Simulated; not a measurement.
## Does this entry for MgSiH₆O₆ lie near equilibrium?

The cell is a COD entry (perhaps calculated rather than measured).

Space group P2_1 (No. 4); a = 5.1131, b = 5.1898, c = 7.3303 Å, β = 90.03°.

```
site  Wyckoff  site symmetry       x       y       z
  Mg       2a              1  0.7590  0.5140  0.2510
  Si       2a              1  0.2500  0.0130  0.2500
  H5       2a              1  0.4570  0.8030  0.4890
  H7       2a              1  0.9630  0.6990  0.9850
  H9       2a              1  0.3060  0.5460  0.7740
 H11       2a              1  0.7750  0.9510  0.7310
 H13       2a              1  0.9350  0.8520  0.4450
 H15       2a              1  0.4120  0.6930  0.0530
 O17       2a              1  0.3630  0.9770  0.4820
 O19       2a              1  0.8630  0.5500  0.9780
 O21       2a              1  0.9070  0.8030  0.6930
 O23       2a              1  0.4500  0.6610  0.8020
 O25       2a              1  0.9480  0.8390  0.3200
 O27       2a              1  0.3910  0.7050  0.1800
```

One atom of each set is listed.

The numbers come from a DFT calculation (PBE, plane waves and PAW, scalar-relativistic, 420 eV cutoff, Γ-centred 4×4×3 k-points, Fermi–Dirac smearing 0.02 eV).

Task: Do the atoms and the cell lie near the calculated equilibrium?

Result: No. The largest force is 3.9 eV/Å, on atom 25 (O: 1 H at 0.92 Å, 1 Si at 1.86 Å, 1 Mg at 2.01 Å; also 1 H at 1.82 Å), and the pressure is 7.3 GPa, with principal stresses up to 13 GPa in size. Such values can come from imprecise or misplaced coordinates, missing atoms or a wrong setting of the space group; the run alone doesn't tell which, and gradients calculated on this entry can't be taken for those of the compound at ambient conditions.

Run time: the run behind this (28 atoms in its input) took 49 s of wall time on one thread of Intel Xeon Platinum 8375C (Ice Lake), with a peak memory of 0.6 GiB. The command was `dft run input.yaml --threads 1 --pin off --max-ram 3072MiB --backend cpu --events-out ev --progress --plain --runs-dir out`. The host was shared with other jobs. The program was a development build.
